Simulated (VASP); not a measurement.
Write an ASE script for VASP 6.6.1 that does the following.

* Task: single point
* Functional: RPBE
* Potentials or basis: VASP PAW PBE potentials, release 64 (In_d_GW, Ga_d_GW, P_GW)
* Cutoff: 550 eV
* k mesh: 8 × 8 × 8
* Occupations: gaussian, width 0.1 eV
* Spin: no spin polarisation
* Further INCAR settings: ALGO = Normal; EDIFF = 1.00e-06

The structure of InGaP2 lies in POSCAR:

```
InGaP2
1.0
    2.0273717651      1.1705036343      6.6343427726
   -2.0273717651      1.1705036343      6.6343427726
    0.0000000000     -2.3410072687      6.6343427726
In Ga P
1 1 2
Direct
    0.4997530000      0.4997530000      0.4997530000
    0.9997810000      0.9997810000      0.9997810000
    0.3700420000      0.3700420000      0.3700420000
    0.8804250000      0.8804250000      0.8804250000
```

The cell comes from a database or a generator and needn't be the stable form of this composition.

One way to write it, as run:

run.py

```python
from ase.calculators.vasp import Vasp
from ase.dft.bandgap import bandgap
from ase.io import read

atoms = read('POSCAR')
calc = Vasp(
    directory='calc',
    xc='rpbe',
    pp='PBE',
    setups='gw',
    prec='Accurate',
    encut=550,
    ediff=1e-06,
    ismear=0,
    sigma=0.1,
    lreal=False,
    lasph=True,
    nelm=80,
    algo='Normal',
    isif=2,
    lwave=False,
    lcharg=False,
    kpts=[8, 8, 8],
    gamma=True,
)
atoms.calc = calc

print('energy (eV):', atoms.get_potential_energy())
print('free energy (eV):', atoms.get_potential_energy(force_consistent=True))
print('forces (eV/A):')
print(atoms.get_forces())
print('stress (eV/A^3, Voigt):', atoms.get_stress())
print('Fermi level (eV):', calc.get_fermi_level())
gap, top, bottom = bandgap(calc)
print('band gap (eV):', gap, 'from (spin, k, band)', top, 'to', bottom)
```

Potentials or basis: VASP PAW PBE potentials, release 64 (In_d_GW, Ga_d_GW, P_GW).

Run with:

```bash
$ python run.py
```

Results of the run:

| Quantity | Value |
| --- | --- |
| Pressure | 1.6 GPa |
| Largest force | 0.078 eV/Å |
| Band gap on the k mesh | 0.66 eV, direct |

Caveat: the PAW data sets were made with another functional, which shifts forces and pressure a little; spin-orbit coupling is left out, which moves the levels of the heavy elements.

Run time: 8 min on 1 thread of AMD EPYC 7R43 64-Core Processor (Zen 3), with other jobs on the host, peak memory 0.53 GiB.
